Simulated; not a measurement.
**Size of an impurity on the Ti site of TiO2: bond length against ionic radius**

Calculated with a plane-wave PAW code (scalar-relativistic, PAW set soft_2), PBE, not measured. One Ti atom in a supercell of 30 atoms is replaced by an element of the same valence, at the host's cell, and the atoms relax from the perfect sites. The crystal:

```xyz
6
Lattice="-1.8996 1.8996 4.8489 1.8996 -1.8996 4.8489 1.8996 1.8996 -4.8489" Properties=species:S:1:pos:R:3 pbc="T T T"
Ti    0.0000    0.0000    0.0000
Ti    0.0000    1.8996    2.4244
O     0.0000    1.8996    4.4268
O     0.0000    0.0000    2.0024
O     0.0000    1.8996    0.4220
O     0.0000    0.0000    7.6953
```

r is the ionic radius for 6-fold coordination (Shannon 1976; Ti: 0.605 Å), d the mean distance to the 6 O around the site (1.96 Å in the host), and E the energy that the cell gains by relaxing. Also run but left out, since the atom or its neighbours left their places, or for want of a radius or a clean state: C. Runs that failed or are kept aside for tests aren't shown.

```
impurity  r (Å)  d (Å)  E (eV)
      Si   0.40   1.82    1.12
      Ge   0.53   1.92    0.18
      Sn   0.69   2.04    0.55
      Hf   0.71   2.05    0.73
      Zr   0.72      ?       ?
      Pb  0.775   2.12    1.90
```

What bond length does the trend give for Zr, and what did the calculation find?

A straight line d = a + b r through the 5 complete rows: the means are r = 0.621 and d = 1.990 Å; the sum of (r − mean)² is 0.0935 and that of (r − mean)(d − mean) is 0.0727, so b = 0.78 and a = 1.51 Å. The rows lie within 0.01 Å of it. For Zr the line gives 2.07 Å; the calculation gave 2.06 Å. At the radius of Ti itself the line gives 1.98 Å, against 1.96 Å in the host. The bonds take up about 78 % of the difference in radius; the lattice around the impurity holds them back.

Does the gain follow the square of the size difference?

An elastic picture has E grow as (r − r(Ti))². The best factor is 41.0 eV/Å², but the rows follow it poorly (R² = 0.41), so a parabola centred on the radius of Ti doesn't describe them. Zr gains 0.85 eV.

Caveats: atoms kept the symmetry of the start, so a distorted state could lie lower; small supercell, so strains of neighbouring images add up.

Timing: 12 of the runs behind this (inputs of 6 to 30 atoms) needed 1.9 to 40 s of wall time each (median 18 s), on 8 threads of Arm Neoverse V1 or Arm Neoverse V2. Of these: PBE single point (2 runs, 30 atoms), 1.9 to 2.2 s each; PBE cell relaxation (2 runs, 6 atoms), 9.9 to 13 s each; PBE relaxation (6 runs, 30 atoms), 22 to 40 s each. Launch command: `dft run input.yaml --threads 8 --pin off --max-ram 16384MiB --backend cpu --events-out ev --progress --plain --runs-dir out`. The times give a sense of scale, and aren't a controlled comparison. The machines were shared, so the times are rough. The program was a development build.
